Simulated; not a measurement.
**WO₃, one structure, two calculations**

Cell: a COD entry whose atoms were relaxed with PBE, the cell held.

Space group P4/nmm:1 (No. 129); a = 5.5580, c = 3.7450 Å.

| site | Wyckoff | site symmetry | x | y | z |
| --- | --- | --- | --- | --- | --- |
| W | 2c | 4mm | 0.5000 | 0.0000 | 0.9935 |
| O3 | 2c | 4mm | 0.5000 | 0.0000 | 0.4989 |
| O5 | 4d | ..2/m | 0.2500 | 0.7500 | 0.0000 |

One atom of each set is listed.

First run. Level of theory: DFT, PBE, plane waves and PAW, scalar-relativistic, 420 eV cutoff, Γ-centred 6×6×8 k-points, Fermi–Dirac smearing 0.02 eV.

```csv
site,V_zz (10²¹ V/m²),η
W,-27.8,0.00
O3,1.88,0.00
O5,4.71,0.24
```

Second run. The same atoms and settings, except that spin–orbit coupling is included (fully relativistic PAW files).

(1) What does the second run give?

## Answers

(1) 

```
site   V_zz     η  change of V_zz
   W  -27.8  0.00           -0.04
  O3   1.99  0.00           +0.11
  O5   4.79  0.23           +0.08
```

The largest change of V_zz is on O3, from 1.88 to 1.99. In per cent, |V_zz| changes by 0 on W, +2 to +6 on O (all sites that start above 0.5).

At this cell the PBE pressure is -6 GPa (principal stresses up to 15 GPa in size), so it isn't the equilibrium cell of PBE. The entry's cell may itself be off. The database positions were far from equilibrium, so the relaxed structure may not be the compound's real one.
For the first run: With a gap of 0.5 eV on this mesh, the gradients can still move by some per cent as the k-mesh gets denser.
For the second run: With a gap of 0.3 eV on this mesh, the gradients can still move by some per cent as the k-mesh gets denser.

Run times: of two timed runs behind this (inputs of 8 atoms), the shorter took 27 s of wall time and the longer 54 s, on one thread of Intel Xeon 6975P-C (Granite Rapids). Launch command: `dft run input.yaml --threads 1 --pin off --max-ram 3072MiB --backend cpu --events-out ev --progress --plain --runs-dir out`. The hosts were shared with other jobs. The program was a development build.
